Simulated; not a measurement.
Debugging a convergence test of the k-point mesh of TlBiSe2, space group P4/mmm (the Python package of the program (0.2.0)).

The script, `kconv.py`:
```python
import csv
import warnings

import dft as az

warnings.simplefilter("ignore", az.DeckWarning)

structure = (
    az.Lattice.from_parameters(4.34968, 4.34968, 6.12611, alpha=90, beta=90, gamma=90)
    .space_group(123, hermann_mauguin="P4/mmm")
    .atom("Tl", (0.0, 0.0, 0.0))
    .atom("Bi", (0.5, 0.5, 0.5))
    .atom("Se", (0.0, 0.0, 0.5))
    .atom("Se", (0.5, 0.5, 0.0))
)

base = structure.calculation()
base = base.functional("pbesol").basis(35 * az.Ry)
base = base.occupations("fixed").band_table()

rows = []
for value in [(2, 2, 2), (4, 4, 2), (4, 4, 4), (6, 6, 4), (8, 8, 6)]:
    report = base.kpoints(mesh=value).run(threads=1, pin="off").report
    rows.append((value, report["free_energy_ev"] / len(report["lattice"]["sites"]), report["n_iterations"], report["gap_by_band_count_ev"], report["n_kpoints"]))

with open("kconv.csv", "w", newline="") as handle:
    writer = csv.writer(handle)
    writer.writerow(["mesh", "F/atom (eV)", "iterations", "gap by band count (eV)", "k-points"])
    writer.writerows([round(v, 5) if isinstance(v, float) else v for v in row] for row in rows)

for row in rows[:-1]:
    shift = 1000 * (row[1] - rows[-1][1])
    print(f"{row[0]}: {shift:+.2f} meV/atom" + ("  (within 5 meV)" if abs(shift) < 5 else ""))
```

```console
$ python kconv.py
RunWarning: iter 1: σ=0 fill of 30 bands saw a band overlap (occupied 8.5892 eV > unoccupied 8.1953 eV) — on an unconverged iterate often a transient of an unconverged empty band; one that stands at the close is told there (band_overlap_at_count); if the run fails to converge, the spectrum is likely genuinely metallic at σ=0 — use a smearing of finite width or the tetrahedron method (which not every kind of run takes: see the entry of scf.occupations.method in the input reference), with at least one empty band (raise scf.n_extra_bands, or leave it out; where the count is already the smallest k-point's plane-wave count, raise basis.ecutwfc first)
RunWarning: the bands overlap at the fill by count (30 filled at each k-point of a channel): the highest filled level, 8.770094 eV at k-index 5, stands 0.5141 eV over the lowest empty one, 8.255981 eV at k-index 3, so that a fill of the lowest levels lies lower and no gap is reported. A metal, or a carrier in a host's bands, wants a smearing of finite width or the tetrahedron method (`scf.occupations.method`). A defect's level that its images broaden is meant whole, and this fill is then the right one; a shifted mesh or single k-points narrow the overlap
Traceback (most recent call last):
  File "kconv.py", line 23, in <module>
    report = base.kpoints(mesh=value).run(threads=1, pin="off").report
             ~~~~~~~~~~~~~~~~~~~~~~~~~~~~^^^^^^^^^^^^^^^^^^^^^^
  ...
dft.NonConvergedError: did not converge after 100 iterations: dr2 = 1.20e-1 (threshold 1.00e-7), under the density mixer `msr1`, which `scf.mixing.algorithm: auto` chose by the deck's other keys (type `scf.mixing.algorithm: msr1` to keep it); at k-index 9, counted from 0 in this SCF's own list of k-points, the highest band that the last eigensolve's fill by count filled, 8.589117 eV, and the lowest that it left empty, 8.590717 eV, lay 1.600e-3 eV apart, the closest at any k-point: where those lie closer than the levels still move from one iteration to the next, and no symmetry of the run holds them equal, such a fill need not settle, and opposed starting moments at zero total moment, or else a narrow smearing, may settle it (`scf.occupations.method`, Limitations, in the input reference); raise `scf.max_iter`, which need not help a stalled SCF, or adjust the mixing (`scf.mixing`) or, under a smearing, its width (`scf.occupations.width`, in either direction: another width is another result); this SCF holds its density and magnetisation to the symmetry operations that it keeps, and cannot end on a state that breaks one of them: if the state sought breaks one, re-run with [...]
$ echo $?
1
```
(Warnings from the package without file and line, shortened; library frames cut from the traceback.)

What is wrong, and how is it mended?

The fault: fixed occupations, though the bands overlap at this level of theory. The correction:

```diff
--- before
+++ after
@@ -18,3 +18,3 @@
 base = base.functional("pbesol").basis(35 * az.Ry)
-base = base.occupations("fixed").band_table()
+base = base.occupations("fermi_dirac", width=0.05)
 
@@ -23,3 +23,3 @@
     report = base.kpoints(mesh=value).run(threads=1, pin="off").report
-    rows.append((value, report["free_energy_ev"] / len(report["lattice"]["sites"]), report["n_iterations"], report["gap_by_band_count_ev"], report["n_kpoints"]))
+    rows.append((value, report["free_energy_ev"] / len(report["lattice"]["sites"]), report["n_iterations"], report["n_kpoints"]))
 
@@ -27,3 +27,3 @@
     writer = csv.writer(handle)
-    writer.writerow(["mesh", "F/atom (eV)", "iterations", "gap by band count (eV)", "k-points"])
+    writer.writerow(["mesh", "F/atom (eV)", "iterations", "k-points"])
     writer.writerows([round(v, 5) if isinstance(v, float) else v for v in row] for row in rows)
```

With that change:

Running `python kconv.py` prints:
```text
(2, 2, 2): +186.48 meV/atom
(4, 4, 2): +59.93 meV/atom
(4, 4, 4): -21.31 meV/atom
(6, 6, 4): -1.48 meV/atom  (within 5 meV)
```

`kconv.csv`, as written:
```csv
mesh,F/atom (eV),iterations,k-points
"(2, 2, 2)",-8596.61258,9,6
"(4, 4, 2)",-8596.73913,8,12
"(4, 4, 4)",-8596.82037,6,18
"(6, 6, 4)",-8596.80054,6,30
"(8, 8, 6)",-8596.79906,7,60
```

Reading the output:
- Spin-orbit coupling, which matters for elements this heavy, is left out.
- This cell is a computed structure, which may not be the phase found in nature.
- Shifts are counted from the finest mesh, which is itself no proven limit.
- Hardware and time: 31 s on 1 thread of Arm Neoverse V2, on a shared host, peak memory 0.57 GiB.
